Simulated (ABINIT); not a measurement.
InP:

```xyz
4
Lattice="4.1681 0.0000 0.0000 -2.0841 3.6097 0.0000 0.0000 0.0000 6.8400" Properties=species:S:1:pos:R:3 pbc="T T T"
In    0.0000    2.4065    0.0013
In    2.0841    1.2032    3.4213
P     0.0000    2.4065    2.5637
P     2.0841    1.2032    5.9837
```

Measurements of this composition are mostly on another form, of space group No. 216.

Program: ABINIT 10.8.3 (patched build). Alike in all runs: task single point; potentials or basis JTH PAW PBE v2.0; no spin polarisation; cell as given; k mesh 7 × 7 × 4; cutoff (eV) 707; smearing fermi-dirac 0.05 eV.

Order these runs on this cell by their band gap on the k mesh, lowest first.
A. level r2SCAN
B. level RPBE
C. level PBEsol

C (0.54 eV), B (0.77 eV), A (1.08 eV).

Caveats: spin-orbit coupling is left out, which moves the levels of the heavy elements.

Runs at the PBE level aren't shown here.

Wall times with 4 atoms in the input: RPBE single point, 95 s; PBEsol single point, 1.7 min; r2SCAN single point, 4.3 min. They ran on one thread of Arm Neoverse V1. The times give a sense of scale, and aren't a controlled comparison. The hosts were shared with other jobs.
